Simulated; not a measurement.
Level of theory: DFT PBE, scalar-relativistic, plane waves, PAW. All cells share a 420 eV cutoff and Γ-centred k meshes spaced at most 0.3 Å⁻¹ (0.19 for metals, 2π included).

These are static lattice energies at zero pressure. The comparison covers the computed candidates alone. For metals, differences of a few meV/atom aren't resolved. No run is spin-polarised.

Task: Which of these relaxed structures of Li2In is the lowest in energy?
A. Space group P6/mmm (No. 191), hexagonal, a = 4.693 Å, c = 2.937 Å. Li has 3 Li at 2.71 Å, 2 Li at 2.94 Å and 6 In at 3.08 Å; around In lie 2 In at 2.94 Å and 12 Li at 3.08 Å.
B. Space group Cmcm (No. 63), orthorhombic, a = 4.724 Å, b = 10.104 Å, c = 4.719 Å. Li on Wyckoff site c (2 atoms of the primitive cell) is coordinated by 4 In at 2.83–2.90 Å, 4 Li at 2.84–2.91 Å, 5 Li at 3.34–3.48 Å and 1 In at 3.37 Å; Li on Wyckoff site c (2 atoms of the primitive cell) is coordinated by 6 Li at 2.84–2.96 Å, 2 In at 2.97 Å, 5 In at 3.26–3.34 Å and 1 Li at 3.48 Å; In is coordinated by 6 Li at 2.83–2.97 Å, 2 In at 2.97 Å and 6 Li at 3.26–3.37 Å.
C. Space group Fm-3m (No. 225), cubic, a = 6.635 Å. Li has 4 In at 2.87 Å and 6 Li at 3.32 Å; In has 8 Li at 2.87 Å.
D. Space group R-3m (No. 166), trigonal, a = 3.209 Å, c = 21.928 Å. Li has 3 In at 3.02 Å and 9 Li at 3.15–3.21 Å; In is coordinated by 6 Li at 3.02 Å and 6 In at 3.21 Å.

Result: B. The Cmcm (No. 63) one; the nearest of the others lies 21 meV/atom higher.

Timing: 8 of the runs behind this (PBE cell relaxation) took 4.7 s to 6.5 min of wall time each (median 80 s), on 1 to 2 threads of AMD EPYC 7R43 (Zen 3), where recorded. Launch command of the longest: `dft run input.yaml --threads 1 --pin off --max-ram 2560MiB --backend cpu --events-out ev --progress --plain --runs-dir out`. Some hosts were shared with other jobs. The program was a development build.
